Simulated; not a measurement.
OsSe2: competing structures

These are results of DFT PBE, scalar-relativistic, plane waves, PAW, not measurements. Settings: cutoff 420 eV, Γ-centred meshes no coarser than 0.19 Å⁻¹ for metals and 0.3 Å⁻¹ for insulators (2π included), Gaussian smearing.

These are static lattice energies at zero pressure. The comparison covers the computed candidates alone. The k mesh leaves about 4 meV/atom of noise in metals. Spin–orbit coupling is left out. No run is spin-polarised.

```
#            started from      space group  atoms  V (Å³/atom)  ΔE (meV/atom)  gap on mesh (eV)
1           database cell   Pa-3 (No. 205)     12         18.1              0              0.00
2  cubic Laves (C15) type  Fd-3m (No. 227)      6         18.1           2114              0.00
```

The lowest structure: Space group Pa-3 (No. 205), cubic, a = 6.010 Å. Os is coordinated by 6 Se at 2.50 Å; Se is coordinated by 3 Os at 2.50 Å and 1 Se at 2.55 Å. Its energy against the elements is -0.17 eV/atom. Formation energies are uncorrected and refer to the lowest elemental structures computed at the same level.

```
Os Se
1.0
     6.01004    0.00000    0.00000
     0.00000    6.01004    0.00000
     0.00000    0.00000    6.01004
Os Se
4 8
Direct
  0.00000 0.50000 0.50000
  0.50000 0.50000 0.00000
  0.50000 0.00000 0.50000
  0.00000 0.00000 0.00000
  0.37750 0.12250 0.87750
  0.12250 0.87750 0.37750
  0.87750 0.37750 0.12250
  0.62250 0.62250 0.62250
  0.37750 0.37750 0.37750
  0.12250 0.62250 0.87750
  0.87750 0.12250 0.62250
  0.62250 0.87750 0.12250
```

The second: Space group Fd-3m (No. 227), cubic, a = 7.573 Å. Os is coordinated by 12 Se at 3.14 Å and 4 Os at 3.28 Å; around Se lie 6 Se at 2.68 Å and 6 Os at 3.14 Å.

Run times: 6 of the runs behind this (inputs of 2 to 12 atoms) needed 9.8 s to 2.6 min of wall time each (median 63 s), on one thread of AMD EPYC 7R43 (Zen 3) or Intel Xeon at 2.7 GHz (where recorded). Launch command of the longest: `dft run input.yaml --threads 1 --pin off --max-ram 2560MiB --backend cpu --events-out ev --progress --plain --runs-dir out`. Some hosts were shared, and the program was a development build.
